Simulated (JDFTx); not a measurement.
# Cu3N (Pm-3m) in JDFTx: reference runs

Reference runs on Cu3N: the cell as given, and energy against volume gives the equilibrium volume and stiffness.

Program: JDFTx 1.7.0 (patched build). These are calculated values, not measurements. Logs are shortened: lines on timing, memory, paths and dates and some standing lists are left out, and cuts for length are marked. The log counts tension as positive stress, the text compression.

### 1 Starting point

It takes space group Pm-3m (No. 221, cubic). Conventional cell: a = 3.807 Å, b = 3.807 Å, c = 3.807 Å, α = 90.00°, β = 90.00°, γ = 90.00°. Cu (site symmetry 4/mmm) has 2 N at 1.90 Å as nearest neighbours. N (site symmetry m-3m) has 6 Cu at 1.90 Å as nearest neighbours.

### 2 Single point, PBEsol

File Cu3N.in:

```
lattice \
    7.1941873565     0.0000000000     0.0000000000 \
    0.0000000000     7.1941873565     0.0000000000 \
    0.0000000000     0.0000000000     7.1941873565
coords-type Lattice
ion Cu     0.0000000000     0.0000000000     0.5000000000 1
ion Cu     0.0000000000     0.5000000000     0.0000000000 1
ion Cu     0.5000000000     0.0000000000     0.0000000000 1
ion N      0.0000000000     0.0000000000     0.0000000000 1

ion-species pseudo/Cu.upf
ion-species pseudo/N.upf
elec-cutoff 46 368
elec-ex-corr gga-PBEsol
kpoint-folding 7 7 7
elec-smearing Fermi 0.0018374661
elec-n-bands 40
electronic-SCF nIterations 100 energyDiffThreshold 1e-09
electronic-minimize nIterations 30 energyDiffThreshold 1e-7
converge-empty-states yes
forces-output-coords Cartesian

dump-name run.$VAR
dump End Ecomponents EigStats BandEigs Kpoints Forces Stress
```

Potentials or basis: PseudoDojo-SR-PBEsol-0.4.1-standard with smoothed tails.

On the command line:

```console
$ jdftx -c 1 -i Cu3N.in -o Cu3N.out
```

What it wrote:

```text
*************** JDFTx 1.7.0 (patched build) ***************

[... 9 lines left out ...]
---------- Initializing the Grid ----------
R =
[      7.19419            0            0  ]
[            0      7.19419            0  ]
[            0            0      7.19419  ]
unit cell volume = 372.345
G =
[    0.87337          0          0  ]
[          0    0.87337          0  ]
[          0          0    0.87337  ]
Minimum fftbox size, Smin = [  64  64  64  ]
Chosen fftbox size, S = [  64  64  64  ]

---------- Initializing tighter grid for wavefunction operations ----------
R =
[      7.19419            0            0  ]
[            0      7.19419            0  ]
[            0            0      7.19419  ]
unit cell volume = 372.345
G =
[    0.87337          0          0  ]
[          0    0.87337          0  ]
[          0          0    0.87337  ]
Minimum fftbox size, Smin = [  44  44  44  ]
Chosen fftbox size, S = [  48  48  48  ]

---------- Exchange Correlation functional ----------
Initalized PBEsol GGA exchange.
Initalized PBEsol GGA correlation.

---------- Setting up pseudopotentials ----------
Width of ionic core gaussian charges (only for fluid interactions / plotting) set to 0

Reading pseudopotential file 'pseudo/Cu.upf':
  'Cu' pseudopotential, 'PBESOL' functional
  Generated using ONCVPSP code by D. R. Hamann
  19 valence electrons, 4 orbitals, 6 projectors, 1001 radial grid points, with lMax = 2
    3S    l: 0   occupation:  2.0   eigenvalue: -4.204292
    3P    l: 1   occupation:  6.0   eigenvalue: -2.645923
    3D    l: 2   occupation: 10.0   eigenvalue: -0.185942
    4S    l: 0   occupation:  1.0   eigenvalue: -0.169360
  Core radius for overlap checks: 1.70 bohrs.

Reading pseudopotential file 'pseudo/N.upf':
  'N' pseudopotential, 'PBESOL' functional
  Generated using ONCVPSP code by D. R. Hamann
  5 valence electrons, 2 orbitals, 4 projectors, 1001 radial grid points, with lMax = 1
    2S    l: 0   occupation:  2.0   eigenvalue: -0.678237
    2P    l: 1   occupation:  3.0   eigenvalue: -0.258576
  Core radius for overlap checks: 1.31 bohrs.

Initialized 2 species with 4 total atoms.

Folded 1 k-points by 7x7x7 to 343 k-points.

---------- Setting up k-points, bands, fillings ----------
Reduced to 20 k-points under symmetry.
Computing the number of bands and number of electrons
Calculating initial fillings.
nElectrons:  62.000000   nBands: 40   nStates: 20

----- Setting up reduced wavefunction bases (one per k-point) -----
average nbasis = 5549.297 , ideal nbasis = 5548.505

---------- Setting up ewald sum ----------
Optimum gaussian width for ewald sums = 2.277973 bohr.
Real space sum over 1331 unit cells with max indices [  5  5  5  ]
Reciprocal space sum over 2197 terms with max indices [  6  6  6  ]

---------- Allocating electronic variables ----------
Initializing wave functions:  linear combination of atomic orbitals
Note: number of bands (40) exceeds available atomic orbitals (34)
Cu pseudo-atom occupations:   s ( 2 1 )  p ( 6 )  d ( 10 )
N pseudo-atom occupations:   s ( 2 )  p ( 3 )
	FillingsUpdate:  mu: +0.540173761  nElectrons: 62.000000
LCAOMinimize: Iter:   0  F: -565.8076565804856273  |grad|_K:  7.754e-03  alpha:  1.000e+00
	FillingsUpdate:  mu: +0.453314931  nElectrons: 62.000000
LCAOMinimize: Iter:   1  F: -566.1277498633843379  |grad|_K:  3.881e-04  alpha:  3.207e-01  linmin:  5.863e-02  cgtest:  1.075e-01
LCAOMinimize: Encountered beta<0, resetting CG.
[... 7 lines of inner loops ...]
LCAOMinimize: Iter:   5  F: -566.1288057405187146  |grad|_K:  4.926e-07  alpha:  3.917e-01  linmin: -6.669e-05  cgtest:  1.567e-02
	FillingsUpdate:  mu: +0.462811819  nElectrons: 62.000000
LCAOMinimize: Iter:   6  F: -566.1288057427123022  |grad|_K:  2.037e-07  alpha:  5.649e-01  linmin: -3.503e-04  cgtest:  8.454e-04
LCAOMinimize: Converged (|Delta F|<1.000000e-06 for 2 iters).

-------- Electronic minimization -----------
Will mix electronic density at each iteration.
	FillingsUpdate:  mu: +0.462811819  nElectrons: 62.000000
	FillingsUpdate:  mu: +0.438096487  nElectrons: 62.000000
SCF: Cycle:  0   F: -566.240392572306291   dF: -1.116e-01   |Residual|: 1.262e-01   |deigs|: 5.618e-02
	FillingsUpdate:  mu: +0.433586503  nElectrons: 62.000000
SCF: Cycle:  1   F: -566.250886929263856   dF: -1.049e-02   |Residual|: 3.867e-02   |deigs|: 8.821e-03
	FillingsUpdate:  mu: +0.431518288  nElectrons: 62.000000
SCF: Cycle:  2   F: -566.251688213372063   dF: -8.013e-04   |Residual|: 2.424e-02   |deigs|: 3.704e-03
	FillingsUpdate:  mu: +0.431984205  nElectrons: 62.000000
SCF: Cycle:  3   F: -566.251824083416295   dF: -1.359e-04   |Residual|: 5.709e-03   |deigs|: 1.789e-03
	FillingsUpdate:  mu: +0.431624144  nElectrons: 62.000000
SCF: Cycle:  4   F: -566.251839533542579   dF: -1.545e-05   |Residual|: 2.158e-03   |deigs|: 5.755e-04
	FillingsUpdate:  mu: +0.431614084  nElectrons: 62.000000
SCF: Cycle:  5   F: -566.251840465107762   dF: -9.316e-07   |Residual|: 7.601e-04   |deigs|: 1.139e-04
	FillingsUpdate:  mu: +0.431663014  nElectrons: 62.000000
SCF: Cycle:  6   F: -566.251841088889137   dF: -6.238e-07   |Residual|: 1.820e-04   |deigs|: 1.158e-04
	FillingsUpdate:  mu: +0.431674513  nElectrons: 62.000000
SCF: Cycle:  7   F: -566.251841190049731   dF: -1.012e-07   |Residual|: 5.571e-05   |deigs|: 4.990e-05
	FillingsUpdate:  mu: +0.431676568  nElectrons: 62.000000
SCF: Cycle:  8   F: -566.251841225302428   dF: -3.525e-08   |Residual|: 2.768e-05   |deigs|: 3.785e-05
	FillingsUpdate:  mu: +0.431678222  nElectrons: 62.000000
SCF: Cycle:  9   F: -566.251841238434054   dF: -1.313e-08   |Residual|: 1.687e-05   |deigs|: 3.545e-05
	FillingsUpdate:  mu: +0.431677756  nElectrons: 62.000000
SCF: Cycle: 10   F: -566.251841243600325   dF: -5.166e-09   |Residual|: 1.406e-05   |deigs|: 3.205e-05
	FillingsUpdate:  mu: +0.431677521  nElectrons: 62.000000
SCF: Cycle: 11   F: -566.251841245552441   dF: -1.952e-09   |Residual|: 2.370e-05   |deigs|: 2.144e-05
	FillingsUpdate:  mu: +0.431677791  nElectrons: 62.000000
SCF: Cycle: 12   F: -566.251841246472168   dF: -9.197e-10   |Residual|: 2.202e-05   |deigs|: 4.449e-05
	FillingsUpdate:  mu: +0.431677983  nElectrons: 62.000000
SCF: Cycle: 13   F: -566.251841246777531   dF: -3.054e-10   |Residual|: 1.969e-05   |deigs|: 1.777e-05
SCF: Converged (|Delta E|<1.000000e-09 for 2 iters).

Setting wave functions to eigenvectors of Hamiltonian
Converging empty states (this may take a while): |deigs|: 5.500e-04

# Stress tensor in Cartesian coordinates [Eh/a0^3]:
[   0.00014336            0            0  ]
[            0   0.00014336            0  ]
[            0            0   0.00014336  ]

# Ionic positions in lattice coordinates:
ion Cu   0.000000000000000   0.000000000000000   0.500000000000000 1
ion Cu   0.000000000000000   0.500000000000000   0.000000000000000 1
ion Cu   0.500000000000000   0.000000000000000   0.000000000000000 1
ion N   0.000000000000000   0.000000000000000   0.000000000000000 1

# Forces in Cartesian coordinates:
force Cu  -0.000000000000000  -0.000000000000000  -0.000000000000000 1
force Cu   0.000000000000000   0.000000000000000  -0.000000000000000 1
force Cu   0.000000000000000  -0.000000000000000  -0.000000000000000 1
force N   0.000000000000000   0.000000000000000  -0.000000000000000 1

# Energy components:
   Eewald =     -309.9827984307194697
       EH =      221.4447704259229965
     Eloc =     -584.5476478211311360
      Enl =     -101.5424829815644614
      Exc =      -72.3142617208905989
 Exc_core =       12.4156930204545546
       KE =      268.2748867338589775
-------------------------------------
     Etot =     -566.2518407740692510
       TS =        0.0000004727083118
-------------------------------------
        F =     -566.2518412467775306

IonicMinimize: Iter:   0  F: -566.251841246777531  |grad|_K:       -nan
IonicMinimize: None of the convergence criteria satisfied after 0 iterations.

#--- Lowdin population analysis ---
# oxidation-state Cu +0.523 +0.523 +0.523
# oxidation-state N -1.221

Dumping 'run.eigStats' ...
	eMin: -3.703481 at state 0 ( [ +0.000000 +0.000000 +0.000000 ] spin 0 )
	HOMO: +0.413683 at state 19 ( [ +0.428571 +0.428571 +0.428571 ] spin 0 )
	mu  : +0.431681
	LUMO: +0.448082 at state 9 ( [ +0.000000 +0.428571 +0.428571 ] spin 0 )
	eMax: +1.035956 at state 19 ( [ +0.428571 +0.428571 +0.428571 ] spin 0 )
	HOMO-LUMO gap: +0.034399
	Optical gap  : +0.047876 at state 18 ( [ +0.285714 +0.428571 +0.428571 ] spin 0 )
Done!
[note: mu as printed may lie anywhere between the filled and the empty levels]
```

It took 2.7 min on 1 thread of AMD EPYC 7R43 (Zen 3), shared host; peak memory 0.22 GiB.

Results:

```yaml
Free_energy: -15408.4976 eV
Pressure: -4.2 GPa
Band_gap_on_the_k_mesh: 0.94 eV, indirect (least direct gap 1.30 eV)
Loewdin_charges: Cu +0.52; N -1.22 e
```

Levels at points of the mesh, in eV from the valence-band top:
```tsv
k point	band 27	band 28	band 29	band 30	band 31	band 32	band 33	band 34	band 35	band 36
(0.00, 0.00, 0.00)	-2.03	-1.54	-1.54	-1.54	-1.44	1.22	5.48	5.48	6.76	6.76
```

Caveat: the atomic charges don't sum to the cell's charge; an odd mesh through Γ misses points on the zone boundary, where band edges often lie.

### 3 Equation of state, PBEsol, 12.97 Å³/atom (volume scaled by 0.94)

Cu3N.in: that of step 2 with these lines changed.

```diff
@@ -1,5 +1,5 @@
 lattice \
-    7.1941873565     0.0000000000     0.0000000000 \
-    0.0000000000     7.1941873565     0.0000000000 \
-    0.0000000000     0.0000000000     7.1941873565
+    7.0473259979     0.0000000000     0.0000000000 \
+    0.0000000000     7.0473259979     0.0000000000 \
+    0.0000000000     0.0000000000     7.0473259979
 coords-type Lattice
@@ -19,3 +19,2 @@
 electronic-minimize nIterations 30 energyDiffThreshold 1e-7
-converge-empty-states yes
 forces-output-coords Cartesian
```

Potentials or basis: PseudoDojo-SR-PBEsol-0.4.1-standard with smoothed tails.

On the command line:

```console
$ jdftx -c 1 -i Cu3N.in -o Cu3N.out
```

Run time: 88 s. Hardware: 1 thread of Intel Xeon 6975P-C (Granite Rapids), shared host; peak memory 0.24 GiB.

Results (log left out):

```yaml
Free_energy: -15408.5023 eV
Pressure: 4.2 GPa
Band_gap_on_the_k_mesh: 0.84 eV, indirect (least direct gap 1.20 eV)
Loewdin_charges: Cu +0.53; N -1.23 e
```

Caveat: an odd mesh through Γ misses points on the zone boundary, where band edges often lie.

### 4 Equation of state, PBEsol, 13.24 Å³/atom (volume scaled by 0.96)

Cu3N.in: that of step 3 with these lines changed.

```diff
@@ -1,5 +1,5 @@
 lattice \
-    7.0473259979     0.0000000000     0.0000000000 \
-    0.0000000000     7.0473259979     0.0000000000 \
-    0.0000000000     0.0000000000     7.0473259979
+    7.0969566894     0.0000000000     0.0000000000 \
+    0.0000000000     7.0969566894     0.0000000000 \
+    0.0000000000     0.0000000000     7.0969566894
 coords-type Lattice
```

On the command line:

```console
$ jdftx -c 1 -i Cu3N.in -o Cu3N.out
```

Run time: 87 s. Hardware: 1 thread of Intel Xeon 6975P-C (Granite Rapids), shared host; peak memory 0.23 GiB.

It converged, with:

| Quantity | Value |
| --- | --- |
| Free energy | -15408.5202 eV |
| Pressure | 1.0 GPa |
| Band gap on the k mesh | 0.88 eV, indirect (least direct gap 1.23 eV) |
| Loewdin charges | Cu +0.53; N -1.23 e |

Caveat: an odd mesh through Γ misses points on the zone boundary, where band edges often lie.

### 5 Equation of state, PBEsol, 13.52 Å³/atom (volume scaled by 0.98)

Cu3N.in: that of step 4 with these lines changed.

```diff
@@ -1,5 +1,5 @@
 lattice \
-    7.0969566894     0.0000000000     0.0000000000 \
-    0.0000000000     7.0969566894     0.0000000000 \
-    0.0000000000     0.0000000000     7.0969566894
+    7.1459027651     0.0000000000     0.0000000000 \
+    0.0000000000     7.1459027651     0.0000000000 \
+    0.0000000000     0.0000000000     7.1459027651
 coords-type Lattice
```

On the command line:

```console
$ jdftx -c 1 -i Cu3N.in -o Cu3N.out
```

Run time: 89 s. Hardware: 1 thread of Intel Xeon 6975P-C (Granite Rapids), shared host; peak memory 0.23 GiB.

It converged, with:

```yaml
Free_energy: -15408.5178 eV
Pressure: -1.7 GPa
Band_gap_on_the_k_mesh: 0.91 eV, indirect (least direct gap 1.27 eV)
Loewdin_charges: Cu +0.53; N -1.22 e
```

Caveat: an odd mesh through Γ misses points on the zone boundary, where band edges often lie.

### 6 Equation of state, PBEsol, 13.79 Å³/atom

Cu3N.in: that of step 5 with these lines changed.

```diff
@@ -1,5 +1,5 @@
 lattice \
-    7.1459027651     0.0000000000     0.0000000000 \
-    0.0000000000     7.1459027651     0.0000000000 \
-    0.0000000000     0.0000000000     7.1459027651
+    7.1941873565     0.0000000000     0.0000000000 \
+    0.0000000000     7.1941873565     0.0000000000 \
+    0.0000000000     0.0000000000     7.1941873565
 coords-type Lattice
```

Potentials or basis: PseudoDojo-SR-PBEsol-0.4.1-standard with smoothed tails.

On the command line:

```console
$ jdftx -c 1 -i Cu3N.in -o Cu3N.out
```

It took 88 s on 1 thread of Intel Xeon 6975P-C (Granite Rapids), shared host; peak memory 0.24 GiB.

Results (log left out):

| Property | Result |
| --- | --- |
| Free energy | -15408.4976 eV |
| Pressure | -4.2 GPa |
| Band gap on the k mesh | 0.94 eV, indirect (least direct gap 1.30 eV) |
| Loewdin charges | Cu +0.52; N -1.22 e |

Caveat: an odd mesh through Γ misses points on the zone boundary, where band edges often lie.

### 7 Equation of state, PBEsol, 14.07 Å³/atom (volume scaled by 1.02)

Cu3N.in: that of step 6 with these lines changed.

```diff
@@ -1,5 +1,5 @@
 lattice \
-    7.1941873565     0.0000000000     0.0000000000 \
-    0.0000000000     7.1941873565     0.0000000000 \
-    0.0000000000     0.0000000000     7.1941873565
+    7.2418323698     0.0000000000     0.0000000000 \
+    0.0000000000     7.2418323698     0.0000000000 \
+    0.0000000000     0.0000000000     7.2418323698
 coords-type Lattice
```

On the command line:

```console
$ jdftx -c 1 -i Cu3N.in -o Cu3N.out
```

Run time: 88 s. Hardware: 1 thread of Intel Xeon 6975P-C (Granite Rapids), shared host; peak memory 0.23 GiB.

It converged, with:

```
Free energy            : -15408.4614 eV
Pressure               : -6.4 GPa
Band gap on the k mesh : 0.97 eV, indirect (least direct gap 1.34 eV)
Loewdin charges        : Cu +0.52; N -1.22 e
```

Caveat: an odd mesh through Γ misses points on the zone boundary, where band edges often lie.

### 8 Equation of state, PBEsol, 14.35 Å³/atom (volume scaled by 1.04)

Cu3N.in: that of step 7 with these lines changed.

```diff
@@ -1,5 +1,5 @@
 lattice \
-    7.2418323698     0.0000000000     0.0000000000 \
-    0.0000000000     7.2418323698     0.0000000000 \
-    0.0000000000     0.0000000000     7.2418323698
+    7.2888585729     0.0000000000     0.0000000000 \
+    0.0000000000     7.2888585729     0.0000000000 \
+    0.0000000000     0.0000000000     7.2888585729
 coords-type Lattice
```

On the command line:

```console
$ jdftx -c 1 -i Cu3N.in -o Cu3N.out
```

Run time: 89 s. Hardware: 1 thread of Intel Xeon 6975P-C (Granite Rapids), shared host; peak memory 0.25 GiB.

Results (log left out):

| Quantity | Value |
| --- | --- |
| Free energy | -15408.4110 eV |
| Pressure | -8.3 GPa |
| Band gap on the k mesh | 1.00 eV, indirect (least direct gap 1.37 eV) |
| Loewdin charges | Cu +0.52; N -1.22 e |

Caveat: an odd mesh through Γ misses points on the zone boundary, where band edges often lie.

### 9 Equation of state, PBEsol, 14.62 Å³/atom (volume scaled by 1.06)

Cu3N.in: that of step 8 with these lines changed.

```diff
@@ -1,5 +1,5 @@
 lattice \
-    7.2888585729     0.0000000000     0.0000000000 \
-    0.0000000000     7.2888585729     0.0000000000 \
-    0.0000000000     0.0000000000     7.2888585729
+    7.3352856756     0.0000000000     0.0000000000 \
+    0.0000000000     7.3352856756     0.0000000000 \
+    0.0000000000     0.0000000000     7.3352856756
 coords-type Lattice
```

Potentials or basis: PseudoDojo-SR-PBEsol-0.4.1-standard with smoothed tails.

On the command line:

```console
$ jdftx -c 1 -i Cu3N.in -o Cu3N.out
```

Run time: 89 s. Hardware: 1 thread of Intel Xeon 6975P-C (Granite Rapids), shared host; peak memory 0.25 GiB.

It converged, with:

```yaml
Free_energy: -15408.3481 eV
Pressure: -10.0 GPa
Band_gap_on_the_k_mesh: 1.02 eV, indirect (least direct gap 1.40 eV)
Loewdin_charges: Cu +0.52; N -1.21 e
```

Caveat: an odd mesh through Γ misses points on the zone boundary, where band edges often lie.

### 10 Equation of state, PBEsol

Potentials or basis: PseudoDojo-SR-PBEsol-0.4.1-standard with smoothed tails.

No new run: the results of the series are fitted here.

Results:

```
Equilibrium volume                      : 13.35 Å³/atom
Bulk modulus                            : 136 GPa
Pressure derivative of the bulk modulus : 4.8
```

Energy against volume, from the lowest point:
```csv
volume (Å³/atom),energy (meV/atom)
12.966,4.47
13.242,0.00
13.518,0.59
13.794,5.66
14.070,14.71
14.346,27.29
14.622,43.02
```

Caveat: the run has no spin polarisation.
